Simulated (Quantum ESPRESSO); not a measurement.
# LaSe (Pm-3m) in Quantum ESPRESSO: reference runs, part 2 of 2

Quantum ESPRESSO 7.5.

### 3 Single point, PBE (atoms moved at random, drawn with an rms of 0.05 Å)

pw.in reads:

```
&CONTROL
  calculation = 'scf'
  prefix = 'pwscf'
  outdir = './tmp'
  pseudo_dir = './pseudo'
  tprnfor = .true.
  tstress = .true.
  disk_io = 'nowf'
/
&SYSTEM
  ibrav = 0
  nat = 2
  ntyp = 2
  ecutwfc = 55
  ecutrho = 440
  nbnd = 15
  occupations = 'smearing'
  smearing = 'fd'
  degauss = 0.00367493
/
&ELECTRONS
  conv_thr = 4d-10
  electron_maxstep = 120
  mixing_beta = 0.5
/
ATOMIC_SPECIES
La   138.9055 La.paw.z_11.atompaw.wentzcovitch.v1.2.upf
Se    78.9710 Se_pbe_v1.uspp.F.UPF
CELL_PARAMETERS angstrom
   3.7135780000    0.0000000000    0.0000000000
   0.0000000000    3.7135780000    0.0000000000
   0.0000000000    0.0000000000    3.7135780000
ATOMIC_POSITIONS crystal
La    -0.0012230000   -0.0031330000    0.0040900000
Se     0.5020000000    0.4898820000    0.5058200000
K_POINTS automatic
7 7 7 0 0 0
```

Potentials or basis: SSSP 1.3 efficiency PBE.

On the command line:

```sh
$ OMP_NUM_THREADS=1 pw.x -in pw.in > pw.out
```

pw.out:

```text
This program is part of the open-source Quantum ESPRESSO suite
     for quantum simulation of materials; please cite
         "P. Giannozzi et al., J. Phys.:Condens. Matter 21 395502 (2009);
         "P. Giannozzi et al., J. Phys.:Condens. Matter 29 465901 (2017);
         "P. Giannozzi et al., J. Chem. Phys. 152 154105 (2020);
     in publications or presentations arising from this work. More details at

     file La.paw.z_11.atompaw.wentzcovitch.v1.2.upf: wavefunction(s)  6S 0P 5D 0D 4F 0F renormalized

     G-vector sticks info
     --------------------
     sticks:   dense  smooth     PW     G-vecs:    dense   smooth      PW
     Sum        1733     869    253                53811    19093    3071

     Using Slab Decomposition

     bravais-lattice index     =            0
     lattice parameter (alat)  =       7.0176  a.u.
     unit-cell volume          =     345.6004 (a.u.)^3
     number of atoms/cell      =            2
     number of atomic types    =            2
     number of electrons       =        17.00
     number of Kohn-Sham states=           15
     kinetic-energy cutoff     =      55.0000  Ry
     charge density cutoff     =     440.0000  Ry
     scf convergence threshold =      4.0E-10
     mixing beta               =       0.5000
     number of iterations used =            8  plain     mixing
     Exchange-correlation= SLA  PW   PBE  PBE
                           (   1   4   3   4   0   0   0)

     celldm(1)=   7.017645  celldm(2)=   0.000000  celldm(3)=   0.000000
     celldm(4)=   0.000000  celldm(5)=   0.000000  celldm(6)=   0.000000

     crystal axes: (cart. coord. in units of alat)
               a(1) = (   1.000000   0.000000   0.000000 )
               a(2) = (   0.000000   1.000000   0.000000 )
               a(3) = (   0.000000   0.000000   1.000000 )

     reciprocal axes: (cart. coord. in units 2 pi/alat)
               b(1) = (  1.000000  0.000000  0.000000 )
               b(2) = (  0.000000  1.000000  0.000000 )
               b(3) = (  0.000000  0.000000  1.000000 )

     PseudoPot. # 1 for La read from file:
     La.paw.z_11.atompaw.wentzcovitch.v1.2.upf
     Pseudo is Projector augmented-wave + core cor, Zval = 11.0
     Generated using ATOMPAW code
     Shape of augmentation charge: BESSEL
     Using radial grid of 1101 points,  8 beta functions with:
                l(1) =   0
                l(2) =   0
                l(3) =   1
                l(4) =   1
                l(5) =   2
                l(6) =   2
                l(7) =   3
                l(8) =   3
     Q(r) pseudized with 0 coefficients

     PseudoPot. # 2 for Se read from file:
     Se_pbe_v1.uspp.F.UPF
     Pseudo is Ultrasoft + core correction, Zval =  6.0
     Generated by new atomic code, or converted to UPF format
     Using radial grid of  877 points,  6 beta functions with:
                l(1) =   0
                l(2) =   0
                l(3) =   1
                l(4) =   1
                l(5) =   2
                l(6) =   2
     Q(r) pseudized with  8 coefficients,  rinner =    1.300   1.300   1.300
                                                       1.300   1.300

     atomic species   valence    mass     pseudopotential
     La               11.00   138.90550     La( 1.00)
     Se                6.00    78.97100     Se( 1.00)

     No symmetry found

   Cartesian axes

     site n.     atom                  positions (alat units)
         1        La     tau(   1) = (  -0.0012230  -0.0031330   0.0040900  )
         2        Se     tau(   2) = (   0.5020000   0.4898820   0.5058200  )

     number of k points=   172  Fermi-Dirac smearing, width (Ry)=  0.0037

     Number of k-points >= 100: set verbosity='high' to print them.

     Dense  grid:    53811 G-vectors     FFT dimensions: (  48,  48,  48)

     Smooth grid:    19093 G-vectors     FFT dimensions: (  36,  36,  36)

     Initial potential from superposition of free atoms

     starting charge      16.9914, renormalised to      17.0000

     negative rho (up, down):  5.270E-05 0.000E+00
     Starting wfcs are   36 randomized atomic wfcs

     Self-consistent Calculation

     iteration #  1     ecut=    55.00 Ry     beta= 0.50
     Davidson diagonalization with overlap
     ethr =  1.00E-02,  avg # of iterations =  1.4

     Threshold (ethr) on eigenvalues was too large:
     Diagonalizing with lowered threshold

     Davidson diagonalization with overlap
     ethr =  5.66E-05,  avg # of iterations =  6.4

     negative rho (up, down):  9.681E-05 0.000E+00

     total energy              =    -502.07702447 Ry
     estimated scf accuracy    <       0.00818905 Ry

     iteration #  2     ecut=    55.00 Ry     beta= 0.50
     Davidson diagonalization with overlap
     ethr =  4.82E-05,  avg # of iterations =  2.4

     negative rho (up, down):  1.221E-04 0.000E+00

     total energy              =    -502.08519875 Ry
     estimated scf accuracy    <       0.00094760 Ry

     iteration #  3     ecut=    55.00 Ry     beta= 0.50
     Davidson diagonalization with overlap
     c_bands:  2 eigenvalues not converged
     c_bands:  1 eigenvalues not converged
     c_bands:  2 eigenvalues not converged
     c_bands:  1 eigenvalues not converged
     c_bands:  2 eigenvalues not converged
     c_bands:  1 eigenvalues not converged
[... 36 lines left out ...]
     c_bands:  1 eigenvalues not converged
     c_bands:  2 eigenvalues not converged
     ethr =  5.57E-06,  avg # of iterations = 15.6

     negative rho (up, down):  1.204E-04 0.000E+00

     total energy              =    -502.08822164 Ry
     estimated scf accuracy    <       0.00044735 Ry

     iteration #  4     ecut=    55.00 Ry     beta= 0.50
     Davidson diagonalization with overlap
     c_bands:  1 eigenvalues not converged
     c_bands:  2 eigenvalues not converged
     c_bands:  1 eigenvalues not converged
     c_bands:  1 eigenvalues not converged
     c_bands:  1 eigenvalues not converged
     c_bands:  1 eigenvalues not converged
[... 25 lines left out ...]
     c_bands:  3 eigenvalues not converged
     c_bands:  2 eigenvalues not converged
     ethr =  2.63E-06,  avg # of iterations = 12.8

     negative rho (up, down):  1.288E-04 0.000E+00

     total energy              =    -502.08882045 Ry
     estimated scf accuracy    <       0.00009983 Ry
[... 43 lines left out ...]
     total energy              =    -502.08889950 Ry
     estimated scf accuracy    <       0.00000112 Ry

     iteration #  8     ecut=    55.00 Ry     beta= 0.50
     Davidson diagonalization with overlap
     ethr =  6.56E-09,  avg # of iterations =  6.5

     negative rho (up, down):  1.215E-04 0.000E+00

     total energy              =    -502.08890019 Ry
     estimated scf accuracy    <       0.00000133 Ry

     iteration #  9     ecut=    55.00 Ry     beta= 0.50
     Davidson diagonalization with overlap
     ethr =  6.56E-09,  avg # of iterations =  2.3

     negative rho (up, down):  1.211E-04 0.000E+00

     total energy              =    -502.08890036 Ry
     estimated scf accuracy    <       0.00000006 Ry

     iteration # 10     ecut=    55.00 Ry     beta= 0.50
     Davidson diagonalization with overlap
     c_bands:  1 eigenvalues not converged
     c_bands:  1 eigenvalues not converged
     ethr =  3.73E-10,  avg # of iterations =  8.7

     negative rho (up, down):  1.212E-04 0.000E+00

     total energy              =    -502.08890056 Ry
     estimated scf accuracy    <       0.00000017 Ry

     iteration # 11     ecut=    55.00 Ry     beta= 0.50
     Davidson diagonalization with overlap
     ethr =  3.73E-10,  avg # of iterations =  1.2

     negative rho (up, down):  1.215E-04 0.000E+00

     total energy              =    -502.08890050 Ry
     estimated scf accuracy    <       0.00000010 Ry

     iteration # 12     ecut=    55.00 Ry     beta= 0.50
     Davidson diagonalization with overlap
     ethr =  3.73E-10,  avg # of iterations =  4.8

     negative rho (up, down):  1.214E-04 0.000E+00

     total energy              =    -502.08890054 Ry
     estimated scf accuracy    <       0.00000001 Ry

     iteration # 13     ecut=    55.00 Ry     beta= 0.50
     Davidson diagonalization with overlap
     c_bands:  1 eigenvalues not converged
     ethr =  5.98E-11,  avg # of iterations =  4.3

     negative rho (up, down):  1.214E-04 0.000E+00

     total energy              =    -502.08890054 Ry
     estimated scf accuracy    <          3.8E-09 Ry

     iteration # 14     ecut=    55.00 Ry     beta= 0.50
     Davidson diagonalization with overlap
     ethr =  2.21E-11,  avg # of iterations =  5.5

     negative rho (up, down):  1.214E-04 0.000E+00

     total energy              =    -502.08890054 Ry
     estimated scf accuracy    <          8.8E-10 Ry

     iteration # 15     ecut=    55.00 Ry     beta= 0.50
     Davidson diagonalization with overlap
     ethr =  5.15E-12,  avg # of iterations =  4.9

     negative rho (up, down):  1.214E-04 0.000E+00

     End of self-consistent calculation

     Number of k-points >= 100: set verbosity='high' to print the bands.

     the Fermi energy is    12.2141 ev

!    total energy              =    -502.08890054 Ry
     estimated scf accuracy    <          4.8E-11 Ry
     smearing contrib. (-TS)   =      -0.00143376 Ry
     internal energy E=F+TS    =    -502.08746678 Ry

     The total energy is F=E-TS. E is the sum of the following terms:
     one-electron contribution =       5.73888501 Ry
     hartree contribution      =       7.35214400 Ry
     xc contribution           =     -43.02036217 Ry
     ewald contribution        =     -78.55826797 Ry
     one-center paw contrib.   =    -393.59986565 Ry

     convergence has been achieved in  15 iterations

     negative rho (up, down):  1.214E-04 0.000E+00

     Forces acting on atoms (cartesian axes, Ry/au):

     atom    1 type  1   force =     0.00138047   -0.00298684    0.00074054
     atom    2 type  2   force =    -0.00138047    0.00298684   -0.00074054

     Total force =     0.004770     Total SCF correction =     0.000002

     Computing stress (Cartesian axis) and pressure

     negative rho (up, down):  1.214E-04 0.000E+00
          total   stress  (Ry/bohr**3)                   (kbar)     P=        1.27
   0.00000875  -0.00000111   0.00000028            1.29       -0.16        0.04
  -0.00000111   0.00000840  -0.00000060           -0.16        1.24       -0.09
   0.00000028  -0.00000060   0.00000882            0.04       -0.09        1.30

=------------------------------------------------------------------------------=
   JOB DONE.
=------------------------------------------------------------------------------=
```

It took 4.4 min on 1 thread of Arm Neoverse V1, shared host; peak memory 0.64 GiB.

What came out:

```
Free energy            : -6831.2675 eV
Pressure               : 0.1 GPa
Largest force          : 0.087 eV/Å
Band gap on the k mesh : none (metal or under the smearing width)
```

Forces in eV/Å, atoms in the order of the input:
```
La   0.035 -0.077  0.019
Se  -0.035  0.077 -0.019
```

Spin-orbit coupling is left out, which matters for the levels of La.
